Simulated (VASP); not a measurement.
HgS, 2 atoms in the cell. The structure is cubic, space group F-43m (No. 216). Conventional cell: a = 5.852 Å, b = 5.852 Å, c = 5.852 Å, α = 90.00°, β = 90.00°, γ = 90.00°. Hg (site symmetry -43m) has 4 S at 2.53 Å as nearest neighbours. S (site symmetry -43m) has 4 Hg at 2.53 Å as nearest neighbours. Measurements of this composition are mostly on another form, of space group No. 152.

| Item | Value |
| --- | --- |
| Program | VASP 6.6.1 |
| Task | band structure |
| Functional | LDA |
| Potentials or basis | VASP PAW LDA potentials, release 64 (Hg, S) |
| Cutoff | 520 eV |
| k mesh | 6 × 6 × 6 |
| Occupations | fermi-dirac, width 0.05 eV |
| Spin | spin-orbit coupling, no magnetisation |
| Further INCAR settings | ALGO = Fast; EDIFF = 1e-06 |

Potentials or basis: VASP PAW LDA potentials, release 64 (Hg, S).

The run is started by

```sh
$ cat potpaw_LDA.64/Hg/POTCAR potpaw_LDA.64/S/POTCAR > POTCAR
$ mpirun -np 1 vasp_ncl > vasp.out
```

Hardware: 1 thread of Intel(R) Xeon(R) Platinum 8259CL CPU @ 2.50GHz (Skylake/Cascade Lake) (shared host).

**Question.** Estimate the wall time of this run.

**Answer.** Run time: 3.1 min on 1 thread of Intel(R) Xeon(R) Platinum 8259CL CPU @ 2.50GHz (Skylake/Cascade Lake), on a shared host, peak memory 0.29 GiB. Counts: scf iterations 54, k points 22.
